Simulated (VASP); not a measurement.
Something may be wrong with this VASP 6.6.1 calculation of TlF.

run.py

```python
from ase import Atoms
from ase.calculators.vasp import Vasp
from ase.dft.bandgap import bandgap

atoms = Atoms(
    ['Tl', 'F'],
    cell=[[0.0, 2.7475, 3.04], [2.59, 0.0, 3.04], [2.59, 2.7475, 0.0]],
    scaled_positions=[[0.0, 0.0, 0.0], [0.5, 0.5, 0.5]],
    pbc=True,
)
atoms.set_initial_magnetic_moments([[0.344, -0.454, 0.028], [-0.0, 0.0, 0.0]])
calc = Vasp(
    directory='calc',
    xc='optpbe-vdw',
    pp='PBE',
    setups='recommended',
    prec='Accurate',
    encut=520,
    ediff=1e-06,
    ismear=-1,
    sigma=0.02,
    lreal=False,
    lasph=True,
    nelm=6,
    algo='Fast',
    isif=2,
    lwave=False,
    lcharg=True,
    lnoncollinear=True,
    lorbit=11,
    kpts=[6, 6, 6],
    gamma=True,
)
atoms.calc = calc

print('energy (eV):', atoms.get_potential_energy())
print('free energy (eV):', atoms.get_potential_energy(force_consistent=True))
efermi = calc.get_fermi_level()
print('Fermi level (eV):', efermi)
path = atoms.cell.bandpath(npoints=40, eps=1e-4)
print('path:', path.path)
calc.set(kpts=path.kpts, reciprocal=True, icharg=11, isym=0, lcharg=False)
calc.calculate(atoms)
print('gap on the path (eV):', bandgap(calc, efermi=efermi)[0])
print('direct gap on the path (eV):', bandgap(calc, efermi=efermi, direct=True)[0])
```

Potentials or basis: VASP PAW PBE potentials, release 64 (Tl_d, F).

Command:

```console
$ python run.py
```

Output:

```text
<dir> UserWarning: vdW has been enabled, however no location for the vdw_kernel.bindat file has been specified. Set ASE_VASP_VDW environment variable to copy the vdW kernel.
  warnings.warn(
energy (eV): -2.35547594
free energy (eV): -2.35547594
Fermi level (eV): 2.94220153
path: GYCDXGZD1HC,C1Z,XH1,HY,LG
gap on the path (eV): 2.0447
direct gap on the path (eV): 2.0447
```

OUTCAR:

```text
ENCUT = 520.000000
[... 966 lines left out ...]
--------------------------------------------------
tot         -0.000   0.000  -0.000  -0.000
```

Task: What happened, and what is wrong with the input?

Result: The calculation stopped without meeting its thresholds. The input holds a flaw that was put in on purpose: too few electronic steps (NELM = 6).

The optPBE-vdW band structure behind this (2 atoms in its input) lasted 2.8 min of wall time on one MPI rank of Intel Xeon 6975P-C (Granite Rapids). The host was shared, so the time is rough.
